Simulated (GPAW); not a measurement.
Crystal: Zn2SeS.

```
CELL_PARAMETERS angstrom
3.90929 0.00000 0.00000
0.00000 3.90929 0.00000
0.00000 0.00000 5.52212
ATOMIC_POSITIONS crystal
Se 0.00000 0.00000 0.50000
Zn 0.00000 0.50000 0.23694
Zn 0.50000 0.00000 0.76306
S 0.50000 0.50000 0.00000
```

The cell comes from a database or a generator and needn't be the stable form of this composition.

* Program: GPAW 26.7.0
* Task: relaxation of cell and atoms
* Functional: PBEsol
* Dispersion: D3
* Potentials or basis: PAW data sets generated in the run's folder for this functional
* Cutoff: 600 eV
* Basis: pw
* k mesh: 5 × 5 × 4
* Occupations: fermi-dirac, width 0.05 eV
* Spin: no spin polarisation

At the start: pressure -3.3 GPa; volume 21.10 Å³/atom.

Q: How do energy, volume and symmetry change on relaxing?

A: Over 4 steps the energy falls by 9.8 meV/atom and the volume is 20.16 Å³/atom (-4.5 %); space group P-4m2 (No. 115, to 0.05 Å).

Step by step:
```csv
step,energy change (eV),largest force (eV/Å),pressure (GPa),volume (Å³)
1,0.0000,0.0052,-3.26,84.39
2,-0.0075,0.0029,-2.97,84.00
3,-0.0391,0.0191,0.20,80.41
4,-0.0393,0.0149,-0.01,80.62
```

Final structure:
```
Se Zn S
1.0
     3.85098    0.00000    0.00000
     0.00000    3.85098    0.00000
     0.00000    0.00000    5.43660
Se Zn S
1 2 1
Direct
  0.00000 0.00000 0.50000
  0.00000 0.50000 0.23698
  0.50000 0.00000 0.76302
  0.50000 0.50000 0.00000
```

Caveat: the real-space grid changes only in steps as the cell moves.

The PBEsol+D3 cell relaxation behind this (4 atoms in its input) needed 94 s of wall time on one thread of Intel Xeon Platinum 8488C (Sapphire Rapids). The host was shared, so the time is rough.
